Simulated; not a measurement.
Crystal: LaTe2.

```xyz
6
Lattice="4.5560 0.0000 0.0000 0.0000 4.5560 0.0000 0.0000 0.0000 9.1760" Properties=species:S:1:pos:R:3 pbc="T T T"
La    0.0000    2.2780    6.6526
La    2.2780    0.0000    2.5234
Te    0.0000    2.2780    3.3217
Te    2.2780    0.0000    5.8543
Te    2.2780    2.2780    0.0000
Te    0.0000    0.0000    0.0000
```

| Quantity | Value |
| --- | --- |
| Program | unnamed code |
| Task | relaxation of cell and atoms |
| Functional | RPBE |
| Dispersion | D4 |
| Potentials or basis | built-in PAW |
| Cutoff | 420 eV (not typed: the program's choice for these potentials) |
| k mesh | 6 × 6 × 3 |
| Occupations | fermi-dirac, width 0.05 eV |
| Spin | no spin polarisation |

At the start: volume 31.74 Å³/atom.

Question: Where does the relaxation end?

Answer: It ends after 5 steps and the volume is 30.72 Å³/atom (-3.2 %); space group P4/nmm (No. 129, to 0.05 Å).

Step by step:
| step | energy change (eV) | largest force (eV/Å) | volume (Å³) |
| --- | --- | --- | --- |
| 1 | 0.0000 | 0.0989 | 190.47 |
| 2 | -0.0249 | 0.1004 | 180.92 |
| 3 | -0.0391 | 0.0051 | 184.52 |
| 4 | -0.0392 | 0.0012 | 184.32 |
| 5 | -0.0386 | 0.0012 | 184.32 |

Final structure:
```
La Te
1.0
     4.50605    0.00000    0.00000
     0.00000    4.50605    0.00000
     0.00000    0.00000    9.07795
La Te
2 4
Direct
  0.00000 0.50000 0.72635
  0.50000 0.00000 0.27365
  0.00000 0.50000 0.36419
  0.50000 0.00000 0.63581
  0.50000 0.50000 0.00000
  0.00000 0.00000 0.00000
```

Caveat: the plane-wave basis is chosen anew once the cell has moved, so the energies of steps on either side of that aren't comparable; the PAW data sets come from PBE, with cores solved anew for the run's functional, which leaves a small shift of forces and pressure.

The RPBE+D4 cell relaxation behind this (6 atoms in its input) took 17 s on 2 threads of Intel Xeon 6975P-C (Granite Rapids), with a peak memory of 0.61 GiB. The command was `dft run input.yaml --threads 2 --pin off --max-ram 5632MiB --backend cpu --events-out ev --progress --plain --runs-dir out`. The host was shared, and the program was a development build.
